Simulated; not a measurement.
# AgBiSe₂: what symmetry allows forces and stress to be

```xyz
4
Lattice="2.1731 1.2547 6.7863 -2.1731 1.2547 6.7863 0.0000 -2.5093 6.7863" Properties=species:S:1:pos:R:3 pbc="T T T"
Ag    0.0000    0.0000    0.0000
Bi    0.0000    0.0000   10.1794
Se    0.0000    0.0000   15.1528
Se    0.0000    0.0000    5.2060
```

Theory: DFT PBE, scalar-relativistic, plane waves, PAW.

Plane waves to 420 eV, a k mesh through Γ of 12×12×12 on the computed 4-atom cell and Gaussian smearing (0.05 eV); no spin polarisation.

This distorted cell has space group R-3m, with 12 operations.

Problem. Without a calculation: in which directions can each atom feel a force?

Solution. A force must be left unchanged by every operation that keeps its atom in place, so it lies in the space that those operations leave fixed. Atoms that the group maps onto each other feel forces of one size.
```json
{"atom": "Ag1", "site symmetry": "-3m", "operations at the site": "12", "equivalent to atom": "1", "allowed force (Cartesian)": "none"}
{"atom": "Bi2", "site symmetry": "-3m", "operations at the site": "12", "equivalent to atom": "2", "allowed force (Cartesian)": "none"}
{"atom": "Se3", "site symmetry": "3m", "operations at the site": "6", "equivalent to atom": "3", "allowed force (Cartesian)": "along (0.00, 0.00, 1.00)"}
{"atom": "Se4", "site symmetry": "3m", "operations at the site": "6", "equivalent to atom": "3", "allowed force (Cartesian)": "along (0.00, 0.00, 1.00)"}
```

That leaves 1 independent force component of 12. A relaxation in this cell that keeps the symmetry moves the atoms in these directions alone.

Problem. And the stress tensor?

Solution. It must be invariant under the point group, which leaves 2 independent components: yz, xz, xy vanish; xx = yy.

Problem. Do the computed values obey this?

Solution. Yes. Forces (eV/Å):
```
Ag1  0.000  0.000  0.000
Bi2  0.000  0.000  0.000
Se3  0.000  0.000  0.381
Se4  0.000  0.000 -0.381
```

Stress (GPa, compression positive, xx yy zz yz xz xy): -4.97 -4.97 -4.60 0.00 0.00 0.00. The program imposes the same operations on density, forces and stress, so this confirms the analysis and is no independent test of the calculation.

Spin–orbit coupling is left out, which can shift energies with elements as heavy as these.

The PBE single point behind this (4 atoms in its input) took 82 s of wall time on one thread (processor not recorded). Command: `dft run input.yaml --threads 1 --pin off --max-ram 1331MiB --backend cpu --events-out ev --progress --plain --runs-dir out`. The program was a development build.
